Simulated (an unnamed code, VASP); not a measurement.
This is a calculation of TaN for VASP 6.6.1.

Contents of INCAR:

```
  PREC = Accurate
  ENCUT = 520
  EDIFF = 1E-6
  ISMEAR = -1
  SIGMA = 0.05
  LREAL = False
  LASPH = True
  NELM = 80
  ALGO = Normal
  ISIF = 2
  LWAVE = False
  LCHARG = True
  GGA = PE
  LELF = True
  LVHAR = True
  NBANDS = 15
```

KPOINTS

```
regular mesh
0
Gamma
  10 10 10
```

Contents of POSCAR:

```
TaN
1.0
    0.0000000000      2.1790013100      2.1790013100
    2.1790013100      0.0000000000      2.1790013100
    2.1790013100      2.1790013100      0.0000000000
Ta N
1 1
Direct
    0.5000000000      0.5000000000      0.5000000000
    0.0000000000      0.0000000000      0.0000000000
```

Potentials or basis: VASP PAW PBE potentials, release 64 (Ta_pv, N).

Command:

```bash
$ cat potpaw_PBE.64/Ta_pv/POTCAR potpaw_PBE.64/N/POTCAR > POTCAR
$ mpirun -np 1 vasp_std > vasp.out
```

Q: Translate it to the unnamed code. Potentials there: unnamed-code PAW.

A: As run (the cutoff follows the program's own potentials):

input.yaml

```yaml
crystal:
  lattice:
    - [0.0, 2.17900131, 2.17900131]
    - [2.17900131, 0.0, 2.17900131]
    - [2.17900131, 2.17900131, 0.0]
  atoms:
    - { symbol: Ta, position: [0.5, 0.5, 0.5] }
    - { symbol: "N", position: [0.0, 0.0, 0.0] }
hamiltonian:
  xc: pbe
  pseudopotentials: { kind: paw }
kpoints:
  mp_grid: { grid: [10, 10, 10] }
scf:
  occupations: { method: fermi_dirac, width: 0.05 }
output:
  forces: true
  stress: true
  eigenvalues: true
```

Potentials or basis: unnamed-code PAW.

Command:

```console
$ dft run input.yaml --threads 1 --pin off --max-ram 3584MiB --backend cpu --events-out ev --progress --plain --runs-dir out
```

Both were run:

|  | VASP | unnamed code | unnamed code less VASP |
| --- | --- | --- | --- |
| gap on the k mesh at the Fermi level (eV) | none | none | - |
| pressure (GPa) | 15.4 | 14.5 | -0.98 |

A gap of «none» marks a metal or a gap that the smearing closes. The two sets of potentials don't hold the same shells in valence.

Caveats: so large a pressure means that the cell lies far from this level's equilibrium, or that cutoff or potentials fall short (VASP); the pressure holds a Pulay correction of +0.5 GPa for the finite cutoff (unnamed code). The runs have no spin-orbit coupling, so splittings on Ta are missing.

Time and hardware:

|  | VASP | unnamed code |
| --- | --- | --- |
| wall time | not given | 0.92 s |
| run on | 1 core | 1 thread |
| processor | Intel Xeon 6975P-C (Granite Rapids) | Intel Xeon at 2.3 GHz |
| launch command | `mpirun -np 1 vasp_std > vasp.out` | `dft run input.yaml --threads 1 --pin off --max-ram 3584MiB --backend cpu --events-out ev --progress --plain --runs-dir out` |

Each run was timed once on a host shared with other jobs, which can slow it. A time includes anything else that the run computed. The unnamed code was a development build. These times show the scale of the cost.
